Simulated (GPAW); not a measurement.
# InAs (F-43m) in GPAW: further runs

Aim: see how the results for InAs move with the level of theory and the settings. Levels: BLYP+D4, PBE0, LDA, PBE. Tasks: relaxation of cell and atoms, single point, electron localisation function.

Everything below comes from runs of GPAW 26.7.0. Logs are shortened: lines on timing, memory, paths and dates and some standing lists are left out, and cuts for length are marked. The log counts tension as positive stress, the text compression.

## 1. The structure

The structure is cubic, space group F-43m (No. 216). The conventional cell has a = 6.036 Å, b = 6.036 Å, c = 6.036 Å, α = 90.00°, β = 90.00°, γ = 90.00°. In (site symmetry -43m) has 4 As at 2.61 Å as nearest neighbours. As (site symmetry -43m) has 4 In at 2.61 Å as nearest neighbours.

## 2. Relaxation of cell and atoms, BLYP+D4, target pressure 1 GPa, at which the enthalpy is minimised

run.py reads:

```python
from ase import Atoms
from ase.calculators.mixing import SumCalculator
from ase.filters import FrechetCellFilter
from ase.io import write
from ase.optimize import BFGS
from ase.units import GPa
from dftd4.ase import DFTD4
from gpaw import GPAW, PW, setup_paths

setup_paths.insert(0, '.')

atoms = Atoms(['In', 'As'],
              cell=[[0.0, 3.018, 3.018],
                    [3.018, 0.0, 3.018],
                    [3.018, 3.018, 0.0]],
              scaled_positions=[[0.0, 0.0, 0.0],
                                [0.75, 0.75, 0.75]],
              pbc=True)

calc = GPAW(mode=PW(600),
            xc='BLYP',
            kpts={'size': (8, 8, 8), 'gamma': True},
            occupations={'name': 'fermi-dirac', 'width': 0.05},
            nbands=18,
            convergence={'density': 1e-05, 'forces': 0.0001},
            eigensolver='davidson',
            maxiter=150,
            txt='gpaw.txt')
atoms.calc = SumCalculator([calc, DFTD4(method='blyp')])
opt = BFGS(FrechetCellFilter(atoms, scalar_pressure=1 * GPa), trajectory='relax.traj', logfile='-')
done = opt.run(fmax=0.01, steps=60)
calc.write('gs.gpw')
write('result.traj', atoms)
print('Converged:', done)
print('Cell:', atoms.cell.cellpar().round(4))
print('Volume:', round(atoms.get_volume(), 4))
print(atoms.get_scaled_positions().round(5))
```

Potentials or basis: PAW data sets generated in the run's folder for this functional, pw.

Run with:

```
$ gpaw-setup -f BLYP As In
$ OMP_NUM_THREADS=1 python run.py
```

gpaw.txt:

```text
__  _  _
 | _ |_)|_||  |
 |__||  | ||/\| - 26.7.0

Input parameters:
  mode=PW(ecut=600.0),
  convergence={'density': 1e-05, 'forces': 0.0001},
  eigensolver=Davidson(niter=2),
  kpts=MonkhorstPack(size=(8, 8, 8), gamma=True),
  maxiter=150,
  nbands=18,
  occupations=Occupations(name='fermi-dirac', width=0.05),
  xc=XC(name='BLYP')

Diagonalizing LCAO Hamiltonian
Converting LCAO to pw mode

                     As

       In

Atoms  # Å, Bohr magnetons
|   | symbol |        x |        y |        z |    initial magnetic moments |
|---|--------|----------|----------|----------|-----------------------------|
| 0 |     In | 0.000000 | 0.000000 | 0.000000 | ( 0.0000,  0.0000,  0.0000) |
| 1 |     As | 4.527000 | 4.527000 | 4.527000 | ( 0.0000,  0.0000,  0.0000) |

Unit cell  # Å
| periodic |        x |        y |        z |  lengths |    angles |
|----------|----------|----------|----------|----------|-----------|
|      yes | 0.000000 | 3.018000 | 3.018000 | 4.268097 | 60.000000 |
|      yes | 3.018000 | 0.000000 | 3.018000 | 4.268097 | 60.000000 |
|      yes | 3.018000 | 3.018000 | 0.000000 | 4.268097 | 60.000000 |

Number of symmetries: 24
Symmetry operations  # r_c * U_cc + t_c -> r_c
|    | kind |            matrix            |
|----|------|------------------------------|
|  0 |  E   |  1, 0, 0,  0, 1, 0,  0, 0, 1 |
|  1 |  σ   |  1, 0, 0,  0, 0, 1,  0, 1, 0 |
|  2 |  σ   |  1, 0,-1,  0, 1,-1,  0, 0,-1 |
|  3 |  C3  |  1, 0,-1,  0, 0,-1,  0, 1,-1 |
|  4 |  C3  |  1,-1, 0,  0,-1, 1,  0,-1, 0 |
|  5 |  σ   |  1,-1, 0,  0,-1, 0,  0,-1, 1 |
|  6 |  σ   |  0, 1, 0,  1, 0, 0,  0, 0, 1 |
|  7 |  C3  |  0, 1, 0,  0, 0, 1,  1, 0, 0 |
|  8 |  C2  |  0, 1,-1,  1, 0,-1,  0, 0,-1 |
|  9 |  S4  |  0, 1,-1,  0, 0,-1,  1, 0,-1 |
| 10 |  C3  |  0, 0, 1,  1, 0, 0,  0, 1, 0 |
| 11 |  σ   |  0, 0, 1,  0, 1, 0,  1, 0, 0 |
| 12 |  S4  |  0, 0,-1,  1, 0,-1,  0, 1,-1 |
| 13 |  C3  |  0, 0,-1,  0, 1,-1,  1, 0,-1 |
| 14 |  S4  |  0,-1, 1,  1,-1, 0,  0,-1, 0 |
| 15 |  C2  |  0,-1, 1,  0,-1, 0,  1,-1, 0 |
| 16 |  C3  |  0,-1, 0,  1,-1, 0,  0,-1, 1 |
| 17 |  S4  |  0,-1, 0,  0,-1, 1,  1,-1, 0 |
| 18 |  S4  | -1, 1, 0, -1, 0, 1, -1, 0, 0 |
| 19 |  C3  | -1, 1, 0, -1, 0, 0, -1, 0, 1 |
| 20 |  C3  | -1, 0, 1, -1, 1, 0, -1, 0, 0 |
| 21 |  S4  | -1, 0, 1, -1, 0, 0, -1, 1, 0 |
[... 128 lines left out ...]
convergence criteria:
- Maximum integral of absolute [dens]ity change: 1e-05 electrons / valence electron
- Maximum change in the atomic [forces] across last 2 cycles: 0.0001 eV/Ang OR
Maximum error relative to the maximum force is below inf
- Maximum [total energy] change in last 3 cyles: 0.0005 eV / valence electron
- Maximum integral of absolute [eigenst]ate change: 4e-08 eV^2 / valence electron
maximum number of iterations: 150

SCF iterations
|iter     | |      energy | eigst |  dens |force |
|---------|-|-------------|-------|-------|------|
|iter:   1| |   -6.826004 | -0.28 |       |      |
|iter:   2| |   -6.771491 | -2.07 | -1.14 |      |
|iter:   3| |   -6.557276 | -1.88 | -1.18 |      |
|iter:   4| |   -6.556516 | -3.29 | -1.79 |      |
|iter:   5| |   -6.556663c| -3.94 | -2.25 |      |
|iter:   6| |   -6.556718c| -4.69 | -3.02 |      |
|iter:   7| |   -6.556725c| -5.51 | -3.59 |      |
|iter:   8| |   -6.556725c| -6.46 | -4.50 |      |
|iter:   9| |   -6.556726c| -7.02 | -4.97 |      |
|iter:  10| |   -6.556726c| -7.96c| -5.47c|      |
|iter:  11| |   -6.556726c| -8.39c| -5.84c|-15.90c|
[... 44 lines left out ...]
Stress tensor  # eV/Ang^3
|         x |         y |         z |
|-----------|-----------|-----------|
| -0.044935 | -0.000000 | -0.000000 |
| -0.000000 | -0.044935 |  0.000000 |
| -0.000000 |  0.000000 | -0.044935 |

Forces  # eV/Ang
|       x |       y |        z |
|---------|---------|----------|
| 0.00000 | 0.00000 | -0.00000 |  # In   0
| 0.00000 | 0.00000 |  0.00000 |  # As   1

Diagonalizing LCAO Hamiltonian
Converting LCAO to pw mode

                     As

       In

Atoms  # Å, Bohr magnetons
|   | symbol |        x |        y |        z |    initial magnetic moments |
|---|--------|----------|----------|----------|-----------------------------|
| 0 |     In | 0.000000 | 0.000000 | 0.000000 | ( 0.0000,  0.0000,  0.0000) |
| 1 |     As | 4.537805 | 4.537805 | 4.537805 | ( 0.0000,  0.0000,  0.0000) |

Unit cell  # Å
| periodic |         x |         y |         z |  lengths |    angles |
|----------|-----------|-----------|-----------|----------|-----------|
|      yes | -0.000000 |  3.025203 |  3.025203 | 4.278284 | 60.000001 |
|      yes |  3.025203 | -0.000000 |  3.025203 | 4.278284 | 60.000001 |
|      yes |  3.025203 |  3.025203 | -0.000000 | 4.278284 | 60.000001 |

Number of symmetries: 6
Symmetry operations  # r_c * U_cc + t_c -> r_c
|   | kind |            matrix            |
|---|------|------------------------------|
| 0 |  E   |  1, 0, 0,  0, 1, 0,  0, 0, 1 |
| 1 |  σ   |  1, 0, 0,  0, 0, 1,  0, 1, 0 |
| 2 |  σ   |  0, 1, 0,  1, 0, 0,  0, 0, 1 |
| 3 |  C3  |  0, 1, 0,  0, 0, 1,  1, 0, 0 |
| 4 |  C3  |  0, 0, 1,  1, 0, 0,  0, 1, 0 |
| 5 |  σ   |  0, 0, 1,  0, 1, 0,  1, 0, 0 |
[... 126 lines left out ...]
convergence criteria:
- Maximum integral of absolute [dens]ity change: 1e-05 electrons / valence electron
- Maximum change in the atomic [forces] across last 2 cycles: 0.0001 eV/Ang OR
Maximum error relative to the maximum force is below inf
- Maximum [total energy] change in last 3 cyles: 0.0005 eV / valence electron
- Maximum integral of absolute [eigenst]ate change: 4e-08 eV^2 / valence electron
maximum number of iterations: 150

SCF iterations
|iter     | |      energy | eigst |  dens |force |
|---------|-|-------------|-------|-------|------|
|iter:   1| |   -6.840795 | -0.29 |       |      |
|iter:   2| |   -6.786590 | -2.07 | -1.14 |      |
|iter:   3| |   -6.574313 | -1.88 | -1.18 |      |
|iter:   4| |   -6.573670 | -3.29 | -1.79 |      |
|iter:   5| |   -6.573815c| -3.94 | -2.25 |      |
|iter:   6| |   -6.573869c| -4.69 | -3.02 |      |
|iter:   7| |   -6.573876c| -5.50 | -3.59 |      |
|iter:   8| |   -6.573876c| -6.46 | -4.50 |      |
|iter:   9| |   -6.573876c| -7.02 | -4.97 |      |
|iter:  10| |   -6.573876c| -7.96c| -5.46c|      |
|iter:  11| |   -6.573876c| -8.39c| -5.83c|-5.48c|
[... 51 lines left out ...]
Forces  # eV/Ang
|        x |        y |        z |
|----------|----------|----------|
| -0.00000 | -0.00000 | -0.00000 |  # In   0
|  0.00000 |  0.00000 |  0.00000 |  # As   1

Interpolating wave functions to new cell

                     As

       In

Atoms  # Å, Bohr magnetons
|   | symbol |         x |         y |         z |    initial magnetic moments |
|---|--------|-----------|-----------|-----------|-----------------------------|
| 0 |     In | -0.000000 | -0.000000 | -0.000000 | ( 0.0000,  0.0000,  0.0000) |
| 1 |     As |  4.574486 |  4.574486 |  4.574486 | ( 0.0000,  0.0000,  0.0000) |

Unit cell  # Å
| periodic |         x |         y |         z |  lengths |    angles |
|----------|-----------|-----------|-----------|----------|-----------|
|      yes | -0.000002 |  3.049658 |  3.049658 | 4.312868 | 60.000035 |
|      yes |  3.049658 | -0.000002 |  3.049658 | 4.312868 | 60.000035 |
|      yes |  3.049658 |  3.049658 | -0.000002 | 4.312868 | 60.000035 |

Number of symmetries: 6
Symmetry operations  # r_c * U_cc + t_c -> r_c
|   | kind |            matrix            |
|---|------|------------------------------|
| 0 |  E   |  1, 0, 0,  0, 1, 0,  0, 0, 1 |
| 1 |  σ   |  1, 0, 0,  0, 0, 1,  0, 1, 0 |
| 2 |  σ   |  0, 1, 0,  1, 0, 0,  0, 0, 1 |
| 3 |  C3  |  0, 1, 0,  0, 0, 1,  1, 0, 0 |
| 4 |  C3  |  0, 0, 1,  1, 0, 0,  0, 1, 0 |
| 5 |  σ   |  0, 0, 1,  0, 1, 0,  1, 0, 0 |
[... 126 lines left out ...]
convergence criteria:
- Maximum integral of absolute [dens]ity change: 1e-05 electrons / valence electron
- Maximum change in the atomic [forces] across last 2 cycles: 0.0001 eV/Ang OR
Maximum error relative to the maximum force is below inf
- Maximum [total energy] change in last 3 cyles: 0.0005 eV / valence electron
- Maximum integral of absolute [eigenst]ate change: 4e-08 eV^2 / valence electron
maximum number of iterations: 150

SCF iterations
|iter     | |      energy | eigst |  dens |force |
|---------|-|-------------|-------|-------|------|
|iter:   1| |   -6.650248 |       |       |      |
|iter:   2| |   -6.646028 | -3.78 | -1.82 |      |
|iter:   3| |   -6.623943 | -3.00 | -1.85 |      |
|iter:   4| |   -6.623572 | -4.38 | -2.57 |      |
|iter:   5| |   -6.623639c| -4.31 | -2.85 |      |
|iter:   6| |   -6.623651c| -5.24 | -3.71 |      |
|iter:   7| |   -6.623652c| -6.03 | -4.30 |      |
|iter:   8| |   -6.623652c| -6.84 | -4.69 |      |
|iter:   9| |   -6.623652c| -7.87c| -5.18c|      |
|iter:  10| |   -6.623652c| -8.65c| -5.83c|-6.56c|

Converged in 10 steps
Energy contributions relative to reference atoms: (reference = -221506.370289)
[... 48 lines left out ...]
Forces  # eV/Ang
|        x |        y |        z |
|----------|----------|----------|
|  0.00000 |  0.00000 |  0.00000 |  # In   0
| -0.00000 | -0.00000 | -0.00000 |  # As   1

Interpolating wave functions to new cell

                     As

       In

Atoms  # Å, Bohr magnetons
|   | symbol |         x |         y |         z |    initial magnetic moments |
|---|--------|-----------|-----------|-----------|-----------------------------|
| 0 |     In | -0.000000 | -0.000000 | -0.000000 | ( 0.0000,  0.0000,  0.0000) |
| 1 |     As |  4.576110 |  4.576110 |  4.576110 | ( 0.0000,  0.0000,  0.0000) |

Unit cell  # Å
| periodic |         x |         y |         z |  lengths |    angles |
|----------|-----------|-----------|-----------|----------|-----------|
|      yes | -0.000002 |  3.050741 |  3.050741 | 4.314400 | 60.000038 |
|      yes |  3.050741 | -0.000002 |  3.050741 | 4.314400 | 60.000038 |
|      yes |  3.050741 |  3.050741 | -0.000002 | 4.314400 | 60.000038 |

Number of symmetries: 6
Symmetry operations  # r_c * U_cc + t_c -> r_c
|   | kind |            matrix            |
|---|------|------------------------------|
| 0 |  E   |  1, 0, 0,  0, 1, 0,  0, 0, 1 |
| 1 |  σ   |  1, 0, 0,  0, 0, 1,  0, 1, 0 |
| 2 |  σ   |  0, 1, 0,  1, 0, 0,  0, 0, 1 |
| 3 |  C3  |  0, 1, 0,  0, 0, 1,  1, 0, 0 |
| 4 |  C3  |  0, 0, 1,  1, 0, 0,  0, 1, 0 |
| 5 |  σ   |  0, 0, 1,  0, 1, 0,  1, 0, 0 |
[... 126 lines left out ...]
convergence criteria:
- Maximum integral of absolute [dens]ity change: 1e-05 electrons / valence electron
- Maximum change in the atomic [forces] across last 2 cycles: 0.0001 eV/Ang OR
Maximum error relative to the maximum force is below inf
- Maximum [total energy] change in last 3 cyles: 0.0005 eV / valence electron
- Maximum integral of absolute [eigenst]ate change: 4e-08 eV^2 / valence electron
maximum number of iterations: 150

SCF iterations
|iter     | |      energy | eigst |  dens |force |
|---------|-|-------------|-------|-------|------|
|iter:   1| |   -6.625614 |       |       |      |
|iter:   2| |   -6.625606 | -5.96 | -3.17 |      |
|iter:   3| |   -6.625566c| -5.66 | -3.20 |      |
|iter:   4| |   -6.625565c| -7.08 | -3.88 |      |
|iter:   5| |   -6.625565c| -6.99 | -4.17 |      |
|iter:   6| |   -6.625565c| -7.79c| -4.94 |      |
|iter:   7| |   -6.625565c| -8.62c| -5.59c|      |
|iter:   8| |   -6.625565c| -9.37c| -6.01c|-7.19c|

Converged in 8 steps
Energy contributions relative to reference atoms: (reference = -221506.370289)

Energy contributions:
  Kinetic:          29.474281
  Coulomb:         -27.102980
  Zero:              0.112255
  External:          0.000000
  Xc:               -9.108840
  Entropy:          -0.000560
  Spinorbit:         0.000000
  ----------------------------
  Free energy:      -6.625845
  Extrapolated:     -6.625565
[... 36 lines left out ...]
Forces  # eV/Ang
|        x |        y |        z |
|----------|----------|----------|
|  0.00000 |  0.00000 |  0.00000 |  # In   0
| -0.00000 | -0.00000 | -0.00000 |  # As   1

# Writing to gs.gpw (mode='')
```

Run time: 1.8 min. Hardware: 1 thread of Arm Neoverse V1, shared host; peak memory 0.26 GiB.

What came out:

| Item | Value |
| --- | --- |
| Free energy | -7.8801 eV |
| Relaxed volume | 28.39 Å³/atom |
| Relaxed cell | a = 4.314 Å, b = 4.314 Å, c = 4.314 Å, α = 60.00°, β = 60.00°, γ = 60.00° |
| Space group after relaxing (to 0.05 Å) | F-43m (No. 216) |
| Energy change on relaxing (the enthalpy is what falls) | -11.1 meV/atom |
| Ionic steps | 4 |
| Pressure after relaxing | 1.0 GPa |
| Band gap on the k mesh | none (metal or under the smearing width) |
| Dispersion energy per atom | -0.627 eV |

The path:
```
step  energy change (eV)  largest force (eV/Å)  pressure (GPa)  volume (Å³)
   1              0.0000                0.0000            2.95        54.98
   2             -0.0067                0.0000            2.49        55.37
   3             -0.0218                0.0000            1.06        56.73
   4             -0.0222                0.0000            1.00        56.79
```

Final structure:
```
CELL_PARAMETERS angstrom
0.00000 3.05074 3.05074
3.05074 0.00000 3.05074
3.05074 3.05074 0.00000
ATOMIC_POSITIONS crystal
In 0.00000 0.00000 0.00000
As 0.75000 0.75000 0.75000
```

Caveat: the real-space grid changes only in steps as the cell moves; pairwise dispersion overbinds metals, which lowers pressure and volume; this crystal is a semiconductor, whose small gap the functional closes, so the metal is an error of the method. Zero-point motion and thermal expansion aren't in these numbers.

## 3. Single point, PBE0

run.py reads:

```python
from ase.dft.bandgap import bandgap
from ase.io import write
from ase.spacegroup import crystal
from gpaw import GPAW, PW

# In 4a
# As 4c
atoms = crystal(['In', 'As'],
                basis=[[0.0, 0.0, 0.0],
                       [0.25, 0.25, 0.25]],
                spacegroup=216, setting=1,  # F-43m
                cellpar=[6.036, 6.036, 6.036, 90.0, 90.0, 90.0],
                primitive_cell=True)

calc = GPAW(mode=PW(450),
            xc='PBE0',
            kpts={'size': (3, 3, 3), 'gamma': True},
            occupations={'name': 'fermi-dirac', 'width': 0.05},
            nbands=14,
            convergence={'density': 1e-05, 'energy': 1e-05},
            maxiter=60,
            txt='gpaw.txt')
atoms.calc = calc
energy = atoms.get_potential_energy()
forces = atoms.get_forces()
calc.write('gs.gpw')
write('result.traj', atoms)
print(f'Energy: {energy:.6f} eV')
print('Forces (eV/A):')
print(forces.round(4))
print('Fermi level:', round(calc.get_fermi_level(), 4), 'eV')
print(f'Gap: {bandgap(calc)[0]:.4f} eV, direct: {bandgap(calc, direct=True)[0]:.4f} eV')
```

Potentials or basis: GPAW PAW data sets (gpaw-data 1.2.1), pw.

Run with:

```
$ OMP_NUM_THREADS=1 python run.py
```

It took 12 min on 1 thread of Arm Neoverse V1, shared host; peak memory 0.21 GiB.

It converged, with:

* Free energy: -12.0120 eV
* Band gap on the k mesh: 1.36 eV, direct

Levels at points of the mesh, in eV from the valence-band top:
| k point | band 5 | band 6 | band 7 | band 8 | band 9 | band 10 |
| --- | --- | --- | --- | --- | --- | --- |
| (0.00, 0.00, 0.00) | -16.03 | -13.07 | 0.00 | 0.00 | 0.00 | 1.36 |

Caveat: the k mesh is coarse (spacing up to 0.60 Å⁻¹), so the values aren't converged, least of all with exact exchange; exact exchange converges slowly with the k mesh, and this mesh is small; the PAW data sets were made with another functional, which shifts forces and pressure a little; spin-orbit coupling is left out, which moves the levels of the heavy elements.

[end of part 1 of 3]
